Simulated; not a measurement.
A 6-atom cell of HgO (P3_121) from a materials database at its r2SCAN+rVV10 geometry, run in a PAW code at 4 levels of theory. Spin-unpolarised throughout; all numbers are computed.

The LDA input:
```yaml
crystal:
  lattice:
    - [3.5669900193, 0.0, 0.0]
    - [-1.7834950096, 3.0891039718, 0.0]
    - [0.0, 0.0, 8.7434963767]
  atoms:
    - { symbol: Hg, position: [0.2415319274, 0.2415319274, 0.5] }
    - { symbol: Hg, position: [0.0, 0.7584680726, 0.1666666667] }
    - { symbol: Hg, position: [0.7584680726, 0.0, 0.8333333333] }
    - { symbol: O, position: [0.5379664828, 0.5379664828, 0.0] }
    - { symbol: O, position: [0.0, 0.4620335172, 0.6666666667] }
    - { symbol: O, position: [0.4620335172, 0.0, 0.3333333333] }
kpoints:
  mp_grid: { grid: [12, 12, 4] }
  band_path:
    path:
      - [0.0, 0.0, 0.0]
      - [0.5, 0.0, 0.0]
      - [0.3333333333, 0.3333333333, 0.0]
      - [0.0, 0.0, 0.5]
      - [0.5, 0.0, 0.5]
      - [0.3333333333, 0.3333333333, 0.5]
      - [0.0, 0.203125, -0.395833]
      - [-0.072917, 0.026042, 0.0]
      - [0.0, 0.0, 0.1]
    npoints: 1
hamiltonian:
  xc: lda
scf:
  occupations: { method: fixed }
  n_extra_bands: 5
output:
  forces: true
  stress: true
  eigenvalues: true
```

Main results, then, where recorded, the levels near the gap in eV from the Fermi energy (columns number the bands from 0), one row a point of the path (Γ, M, K, A, L, H, (0, 0.203, -0.396), (-0.073, 0.026, 0), Γ–A (0.20)):
```
Crystal: 6 atoms, lattice volume = 96.343 Å³
Symmetry: 6 space group operations
Space group: P3121 (ITA 152)
```
```
Basis set: ecut = 420 eV, 1835 PW (Γ)
k-points: 69 of 576 (time reversal used)
SCF converged after 7 iterations
Free energy (F): -42227.379095 eV
Fermi energy:    10.446083 eV
--- Forces (eV/Å), atoms counted from 1 ---
  atom   1  Hg      0.00158      0.00274      0.00000
  atom   2  Hg      0.00158    -0.00274      0.00000
  atom   3  Hg    -0.00316      0.00000      0.00000
  atom   4  O       0.16075      0.27843      0.00000
  atom   5  O       0.16075    -0.27843      0.00000
  atom   6  O     -0.32150      0.00000      0.00000
--- Stress (GPa, compression-positive) ---
       -3.372073       0.000000       0.000000
        0.000000      -3.372073       0.000000
        0.000000       0.000000      -5.180966
  P = ⅓ Tr σ = -3.9750 GPa (-39.750 kbar)
```
```tsv
band_34	band_35	band_36	band_37	band_38	band_39	band_40	band_41
-1.747	-1.747	-0.470	-0.160	-0.160	1.303	3.376	3.376
-2.140	-1.285	-0.815	-0.447	-0.419	3.187	3.953	4.032
-2.121	-2.121	-1.019	-0.579	-0.579	4.301	4.565	4.565
-1.462	-1.462	-0.526	-0.172	-0.172	1.941	1.941	3.964
-1.906	-1.556	-1.163	-0.537	-0.276	3.071	3.849	4.168
-2.094	-1.918	-1.393	-1.393	-0.136	4.442	4.442	4.658
-1.682	-1.377	-0.796	-0.722	0.020	2.177	2.744	5.047
-1.736	-1.450	-0.498	-0.218	-0.190	1.292	3.470	3.481
-1.736	-1.727	-0.468	-0.247	-0.092	1.328	3.110	3.601
```

The LDA gap is indirect, 1.27 eV (k = (0, 0.203, -0.396) to k = (-0.073, 0.026, 0)), below the direct gap of 1.42 eV at Γ–A (0.20 of the way from Γ).

**Question.** In the first input these blocks are replaced (the band path and keys that only write files left aside):
```yaml
hamiltonian:
  xc: r2scan
```
What comes out?

**Answer.**
```
Basis set: ecut = 500 eV, 2515 PW (Γ)
k-points: 69 of 576 (time reversal used)
SCF converged after 7 iterations
Free energy (F): -43183.788802 eV
Fermi energy:    10.478450 eV
--- Forces (eV/Å), atoms counted from 1 ---
  atom   1  Hg      0.00196      0.00340      0.00000
  atom   2  Hg      0.00196    -0.00340      0.00000
  atom   3  Hg    -0.00393      0.00000      0.00000
  atom   4  O       0.01136      0.01968      0.00000
  atom   5  O       0.01136    -0.01968      0.00000
  atom   6  O     -0.02272      0.00000      0.00000
--- Stress (GPa, compression-positive) ---
        1.729770       0.000000       0.000000
        0.000000       1.729770       0.000000
        0.000000       0.000000       1.585246
  P = ⅓ Tr σ = 1.6816 GPa (16.816 kbar)
```
```tsv
band_34	band_35	band_36	band_37	band_38	band_39	band_40	band_41
-1.720	-1.720	-0.521	-0.172	-0.172	1.612	3.927	3.927
-2.106	-1.186	-0.816	-0.445	-0.426	3.800	4.575	4.633
-2.064	-2.064	-1.053	-0.554	-0.554	4.936	5.196	5.196
-1.423	-1.423	-0.560	-0.172	-0.172	2.345	2.345	4.675
-1.860	-1.520	-1.146	-0.514	-0.259	3.665	4.492	4.757
-2.020	-1.887	-1.405	-1.405	-0.107	5.059	5.059	5.294
-1.641	-1.339	-0.815	-0.755	0.021	2.612	3.215	5.697
-1.710	-1.372	-0.548	-0.229	-0.202	1.615	4.019	4.030
-1.711	-1.697	-0.516	-0.264	-0.101	1.641	3.629	4.187
```
With r2SCAN the valence top lies at k = (0, 0.203, -0.396) and the conduction bottom at Γ, 1.59 eV higher; the smallest vertical gap, at Γ–A (0.20 of the way from Γ), is 1.74 eV. The mean pressure at these positions is +1.68 GPa, compression counted positive.

**Question.** In the first input these blocks are replaced (the band path and keys that only write files left aside):
```yaml
kpoints:
  mp_grid: { grid: [6, 6, 2] }
hamiltonian:
  xc: hse06
```
What comes out?

**Answer.**
```
Basis set: ecut = 420 eV, 1835 PW (Γ)
k-points: 14 of 72 (time reversal used)
Exchange kernel: α = 0.2500, screened, ω = 0.2079 Å⁻¹, Wigner–Seitz truncation, v(0) = 1044.2523 eV·Å³, q-mesh 6×6×2
hybrid outer 1: dexx = +4.407e-2 eV, tail = 1.25e-4 eV
hybrid outer 2: dexx = +1.704e-6 eV, tail = 6.29e-8 eV, Δε = 1.54e-3 eV, ΔF = 7.85e-3 eV/Å
hybrid SCF converged: 2 outer / 12 inner (+4 warm-up)
Free energy (F): -43145.627826 eV
Fermi energy:    9.839251 eV
--- Forces (eV/Å), atoms counted from 1 ---
  atom   1  Hg      0.00641      0.01110      0.00000
  atom   2  Hg      0.00641    -0.01110      0.00000
  atom   3  Hg    -0.01282      0.00000      0.00000
  atom   4  O       0.14078      0.24384      0.00000
  atom   5  O       0.14078    -0.24384      0.00000
  atom   6  O     -0.28156      0.00000      0.00000
--- Stress (GPa, compression-positive) ---
        2.140699       0.000000       0.000000
        0.000000       2.140699       0.000000
        0.000000       0.000000       0.611023
  P = ⅓ Tr σ = 1.6308 GPa (16.308 kbar)
```
```tsv
band_34	band_35	band_36	band_37	band_38	band_39	band_40	band_41
-1.738	-1.684	-0.649	-0.203	-0.203	2.456	4.954	4.954
-2.172	-1.078	-0.888	-0.478	-0.469	4.808	5.590	5.859
-2.136	-2.136	-1.201	-0.549	-0.549	6.234	6.428	6.428
-1.420	-1.420	-0.644	-0.182	-0.182	3.318	3.318	5.503
-1.899	-1.547	-1.236	-0.488	-0.255	4.797	5.329	5.930
-2.023	-1.941	-1.568	-1.568	-0.063	6.359	6.359	6.472
-1.647	-1.333	-0.947	-0.847	0.026	3.621	4.259	6.813
-1.729	-1.257	-0.677	-0.264	-0.235	2.473	5.059	5.071
-1.709	-1.535	-0.637	-0.304	-0.124	2.493	4.669	5.184
```
With HSE06 the valence top lies at k = (0, 0.203, -0.396) and the conduction bottom at Γ, 2.43 eV higher; the smallest vertical gap, at Γ–A (0.20 of the way from Γ), is 2.62 eV. With the atoms held, the mean pressure is +1.6 GPa (compression positive). (The program warns that its thresholds are loose for a hybrid's stress.)

**Question.** In the first input these blocks are replaced (the band path and keys that only write files left aside):
```yaml
crystal:
  # lattice and atoms as above
  host: atoms
kpoints:
  mp_grid: { grid: [6, 6, 2] }
hamiltonian:
  xc:
    exchange: pbe
    correlation: pbe
    exx: { coeff: inverse_dielectric }
```
What comes out?

**Answer.**
```
ε∞ on k-mesh 6×6×4 of a primitive cell: xx 5.7601, yy 5.7601, zz 7.1026; 3/Tr ε∞, of that cell with its empty space = 0.16109378611010777
Basis set: ecut = 420 eV, 1835 PW (Γ)
k-points: 14 of 72 (time reversal used)
hybrid outer 1: dexx = +1.767e-2 eV, tail = 2.86e-5 eV
hybrid outer 2: dexx = +3.962e-7 eV, tail = 8.48e-9 eV, Δε = 1.19e-3 eV, ΔF = 4.43e-3 eV/Å
hybrid SCF converged: 2 outer / 11 inner (+4 warm-up)
Free energy (F): -43137.006939 eV
Fermi energy:    9.960721 eV
--- Forces (eV/Å), atoms counted from 1 ---
  atom   1  Hg      0.00873      0.01511      0.00000
  atom   2  Hg      0.00873    -0.01511      0.00000
  atom   3  Hg    -0.01745      0.00000      0.00000
  atom   4  O       0.06900      0.11951      0.00000
  atom   5  O       0.06900    -0.11951      0.00000
  atom   6  O     -0.13800      0.00000      0.00000
--- Stress (GPa, compression-positive) ---
        3.274081       0.000000       0.000000
        0.000000       3.274081       0.000000
        0.000000       0.000000       2.478421
  P = ⅓ Tr σ = 3.0089 GPa (30.089 kbar)
```
```tsv
band_34	band_35	band_36	band_37	band_38	band_39	band_40	band_41
-1.724	-1.724	-0.594	-0.189	-0.189	2.497	4.899	4.899
-2.150	-1.139	-0.860	-0.466	-0.453	4.744	5.525	5.733
-2.129	-2.129	-1.142	-0.557	-0.557	6.077	6.300	6.300
-1.413	-1.413	-0.606	-0.180	-0.180	3.305	3.305	5.466
-1.892	-1.539	-1.209	-0.505	-0.260	4.694	5.307	5.830
-2.039	-1.928	-1.512	-1.512	-0.086	6.208	6.208	6.360
-1.647	-1.336	-0.896	-0.812	0.024	3.592	4.218	6.721
-1.715	-1.313	-0.622	-0.250	-0.221	2.505	5.002	5.014
-1.698	-1.634	-0.585	-0.286	-0.114	2.530	4.618	5.129
```
With DDH-PBE0 the valence top lies at k = (0, 0.203, -0.396) and the conduction bottom at Γ, 2.47 eV higher; the smallest vertical gap, at Γ–A (0.20 of the way from Γ), is 2.64 eV. The mean pressure at these positions is +3.0 GPa, compression counted positive. The stress of a hybrid is loosely converged here.

Small level splittings and stresses of the hybrids carry the error of their coarser meshes.

Totals of different functionals can't be compared.

Spin-orbit coupling is left out; in compounds of Pb, Bi, Tl or Hg it can lower a gap by up to about 1 eV, split its edges or invert the bands.

Cost: 8 timed runs behind this (inputs of 6 atoms) needed 8.1 s to 2.7 min of wall time each (median 70 s), on 4 threads of Arm Neoverse V1. For example: LDA single point, 8.1 s; PBE band structure, 12 s; r2SCAN single point, 19 s; HSE06 single point, 79 s; r2SCAN+rVV10 relaxation, 1.7 min. Launch command: `dft run input.yaml --threads 4 --pin off --max-ram 5529MiB --backend cpu --events-out ev --progress --plain --runs-dir out`. This isn't a like-for-like benchmark. The machines were shared, so the times are rough. The program was a development build.
